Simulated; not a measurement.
CuCl2:

```
CELL_PARAMETERS angstrom
-2.25486 2.25486 6.85990
2.25486 -2.25486 6.85990
2.25486 2.25486 -6.85990
ATOMIC_POSITIONS crystal
Cu 0.00000 0.00000 0.00000
Cl 0.00000 0.50000 0.50000
Cl 0.50000 0.00000 0.50000
```

Measurements of this composition are mostly on another form, of space group No. 12.

Base run:

```yaml
Program: an electronic-structure code
Functional: PBEsol
Potentials_or_basis: built-in PAW
Cutoff: 420 eV
Density_cutoff: 1680 eV
k_mesh: 8 × 8 × 8
Occupations: fermi-dirac, width 0.05 eV
Spin: no spin polarisation
```

Its results: band gap on the k mesh none (metal or under the smearing width); pressure -0.9 GPa.

After a change of settings the same cell gave: band gap on the k mesh none (metal or under the smearing width); pressure -0.3 GPa. Which change was it?
A. functional from PBEsol to BLYP
B. functional from PBEsol to r2SCAN; cutoff from 420 eV to 500 eV; density cutoff from 1680 eV to 2000 eV
C. functional from PBEsol to LDA

B.

Caveats: an odd number of electrons without spin polarisation forces a metal; a magnetic or distorted state may lie lower; the run has no spin polarisation; semilocal functionals often make such compounds metallic where correlation or magnetic order opens a gap, which also shifts bond lengths; the PAW data sets come from PBE, with cores solved anew for the run's functional, which leaves a small shift of forces and pressure.

Not every run made on this cell is shown here.

Time and hardware: 5 timed runs behind this (inputs of 3 atoms) needed 9.4 to 92 s of wall time each (median 10 s), on 2 threads of Arm Neoverse V2 or Intel Xeon at 2.7 GHz. Among them: LDA band structure, 9.4 s; PBEsol band structure, 9.4 s; BLYP band structure, 10 s; r2SCAN band structure, 24 s. This isn't a like-for-like benchmark. The hosts were shared with other jobs. The program was a development build.
